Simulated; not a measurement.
Crystal: GdRh.

```
CELL_PARAMETERS angstrom
3.43500 0.00000 0.00000
0.00000 3.43500 0.00000
0.00000 0.00000 3.43500
ATOMIC_POSITIONS crystal
Gd 0.00000 0.00000 0.00000
Rh 0.50000 0.50000 0.50000
```

Base run:

| Quantity | Value |
| --- | --- |
| Program | unnamed code |
| Functional | PBEsol |
| Potentials or basis | all-electron LAPW, scalar-relativistic |
| Cutoff | 234 eV (chosen from the basis error) |
| Basis error allowed | 0.001 eV/atom |
| k mesh | 6 × 6 × 6 |
| Occupations | fermi-dirac, width 0.05 eV |
| Spin | collinear spin, ferromagnetic start |
| Starting moments | [7.0, 0.6] μB |

Its results: pressure -3.1 GPa; net moment 6.91 μB per cell; site moments Gd +6.99; Rh -0.14 μB.

**Question.** The run is repeated on the same cell with these changes: functional from PBEsol to LDA. What comes out?

**Answer.** Pressure -6.7 GPa; net moment 6.93 μB per cell; site moments Gd +6.97; Rh -0.10 μB.

LDA binds more tightly than PBEsol, so the same cell stands under less pressure.

Caveats: the k mesh is thin for a metal, which can move the energy by tens of meV per atom; an open f shell can end in a state above the lowest; the starting moments weren't kept (some runs).

Wall time of the runs with 2 atoms in the input: LDA band structure, 15 s; PBEsol band structure, 17 s. They ran on 2 threads of Arm Neoverse V2. Each time covers all that its run computed. The hosts were shared with other jobs. The program was a development build.
